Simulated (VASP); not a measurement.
Ti2AlC:

```
Ti Al C
1.0
     3.05745    0.00000    0.00000
    -1.52872    2.64783    0.00000
     0.00000    0.00000   13.68598
Ti Al C
4 2 2
Direct
  0.33333 0.66667 0.08401
  0.66667 0.33333 0.58401
  0.66667 0.33333 0.91599
  0.33333 0.66667 0.41599
  0.33333 0.66667 0.75000
  0.66667 0.33333 0.25000
  0.00000 0.00000 0.00000
  0.00000 0.00000 0.50000
```

The cell comes from a database or a generator and needn't be the stable form of this composition.

```yaml
Program: VASP 6.6.1
Task: relaxation of cell and atoms
Functional: PBEsol
Potentials_or_basis: VASP PAW PBE potentials, release 64 (Ti_sv, Al, C)
Cutoff: 600 eV
k_mesh: 15 × 15 × 4
Occupations: gaussian, width 0.1 eV
Spin: no spin polarisation
```

At the start: pressure -3.2 GPa; volume 13.85 Å³/atom.

Task: Where does the relaxation end?

Result: Over 10 steps the energy falls by 3.0 meV/atom and the volume is 13.62 Å³/atom (-1.7 %); space group P6_3/mmc (No. 194, to 0.05 Å).

The path:
```
step  energy change (eV)  largest force (eV/Å)  pressure (GPa)  volume (Å³)
   1              0.0000                0.3326           -3.17       110.80
   2              0.0194                0.4581            4.74       106.46
   3             -0.0236                0.0107            0.01       108.91
   4             -0.0235                0.0037            0.09       108.87
   5             -0.0239                0.0033            0.09       108.88
   6             -0.0239                0.0026            0.10       108.88
   7             -0.0239                0.0024            0.10       108.88
   8             -0.0239                0.0123           -0.08       109.00
   9             -0.0239                0.0093           -0.01       108.95
  10             -0.0239                0.0001           -0.01       108.97
```

Final structure:
```yaml
crystal:
  lattice:
    - [3.03786, 0.00000, 0.00000]
    - [-1.51893, 2.63086, 0.00000]
    - [0.00000, 0.00000, 13.63414]
  atoms:
    - { symbol: Ti, position: [0.33333, 0.66667, 0.08342] }
    - { symbol: Ti, position: [0.66667, 0.33333, 0.58342] }
    - { symbol: Ti, position: [0.66667, 0.33333, 0.91658] }
    - { symbol: Ti, position: [0.33333, 0.66667, 0.41658] }
    - { symbol: Al, position: [0.33333, 0.66667, 0.75000] }
    - { symbol: Al, position: [0.66667, 0.33333, 0.25000] }
    - { symbol: C, position: [0.00000, 0.00000, 0.00000] }
    - { symbol: C, position: [0.00000, 0.00000, 0.50000] }
```

Caveat: the PAW data sets were made with another functional, which shifts forces and pressure a little.

Time and hardware: the PBEsol cell relaxation behind this (8 atoms in its input) took 60 min of wall time on one MPI rank of Intel Xeon 6975P-C (Granite Rapids). Command: `mpirun -np 1 vasp_std > vasp.out`. The host was shared, so the time is rough.
